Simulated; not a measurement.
**MnPt3: the effect of target pressure**

MnPt3:

```
Pt Mn
1.0
     3.90000    0.00000    0.00000
     0.00000    3.90000    0.00000
     0.00000    0.00000    3.90000
Pt Mn
3 1
Direct
  0.50000 0.50000 0.00000
  0.50000 0.00000 0.50000
  0.00000 0.50000 0.50000
  0.00000 0.00000 0.00000
```

Alike in all runs:

* Program: an electronic-structure code
* Task: relaxation of cell and atoms
* Functional: PBEsol
* Potentials or basis: all-electron LAPW, scalar-relativistic
* Basis error allowed: 0.002 eV/atom
* k mesh: 7 × 7 × 7
* Occupations: fermi-dirac, width 0.05 eV
* Spin: collinear spin, ferromagnetic start
* Starting moments: [0.0, 0.0, 0.0, 4.0] μB

Each run relaxes the cell or the atoms first.

Q: One run gave: relaxed volume 14.02 Å³/atom; moment 4.18 μB. Which target pressure did it use?
A. 10 GPa
B. 30 GPa
C. 5 GPa
D. 20 GPa
E. 0 GPa

A: A.

```tsv
target pressure	relaxed volume (Å³/atom)	moment (μB)
0 GPa	14.53	4.20
5 GPa	14.26	4.19
10 GPa	14.02	4.18
20 GPa	13.59	4.14
30 GPa	13.23	4.09
```

Run times: 5 timed runs behind this (PBEsol cell relaxation; inputs of 4 atoms) needed 67 to 84 s of wall time each (median 81 s), on 4 threads of Arm Neoverse V2. The hosts were shared, and the program was a development build.
